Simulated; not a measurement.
**Does relaxation matter for the field gradients of Ba3MgTa2O9?**

Start: a COD entry.

Space group P-3m1 (No. 164); a = 5.7738, c = 7.0938 Å, γ = 120.00°.

```csv
site,Wyckoff,site symmetry,x,y,z
Ba1,2d,3m.,0.3333,0.6667,0.6650
Ba3,1a,-3m.,0.0000,0.0000,0.0000
Mg,1b,-3m.,0.0000,0.0000,0.5000
Ta,2d,3m.,0.3333,0.6667,0.1776
O7,3e,.2/m.,0.5000,0.0000,0.0000
O10,6i,.m.,0.1708,0.3416,0.3251
```

One atom of each set is listed.

Computed with an electronic-structure code: DFT, PBE, plane waves and PAW, scalar-relativistic, 420 eV cutoff, Γ-centred 5×5×4 k-points, Fermi–Dirac smearing 0.02 eV.

The largest force at the start is 0.049 eV/Å. Relaxing the ions at fixed cell moves them by 0.010 Å at most (atom 1, Ba) and 0.005 Å rms.

```
site  moved (Å)                          first shell before                           first shell after  V_zz before (10²¹ V/m²)  η before
 Ba1      0.010                         12 O at 2.89–2.91 Å                         12 O at 2.89–2.91 Å                     0.91      0.00
 Ba3      0.000                         12 O at 2.87–2.89 Å                         12 O at 2.87–2.89 Å                    -1.29      0.00
  Mg      0.000                               6 O at 2.11 Å                               6 O at 2.11 Å                    -0.16      0.00
  Ta      0.002                          6 O at 1.93–2.09 Å                          6 O at 1.93–2.09 Å                     3.73      0.00
  O7      0.000                  2 Ta at 2.09 Å, angle 180°                  2 Ta at 2.09 Å, angle 180°                     2.21      0.05
 O10      0.005  1 Ta at 1.93 Å, 1 Mg at 2.11 Å, angle 177°  1 Ta at 1.93 Å, 1 Mg at 2.11 Å, angle 177°                     0.43      0.71
```

Problem. What are V_zz and η after the relaxation?

Solution. 

```tsv
site	V_zz after	η after	change of V_zz
Ba1	0.78	0.00	-0.13
Ba3	-1.07	0.00	+0.22
Mg	-0.13	0.00	+0.03
Ta	3.21	0.00	-0.52
O7	2.17	0.03	-0.04
O10	0.43	0.65	0.00
```

The largest change of V_zz is on Ta, from 3.73 to 3.21. In per cent, |V_zz| changes by -17 to -14 on Ba, -14 on Ta, -2 on O (all sites that start above 0.5).

Without spin–orbit coupling the gradients at and beside Ta can be off by some per cent, at some sites by more. With these PAW files V_zz is typically within 2 to 3 % of all-electron values, but misses above 10 % occur on Ta.

Of two timed runs behind this (inputs of 15 atoms), the shorter took 23 s of wall time and the longer 74 s, on one thread of Arm Neoverse V2. Launch command: `dft run input.yaml --threads 1 --pin off --max-ram 2560MiB --backend cpu --events-out ev --progress --plain --runs-dir out`. The hosts were shared, and the program was a development build.
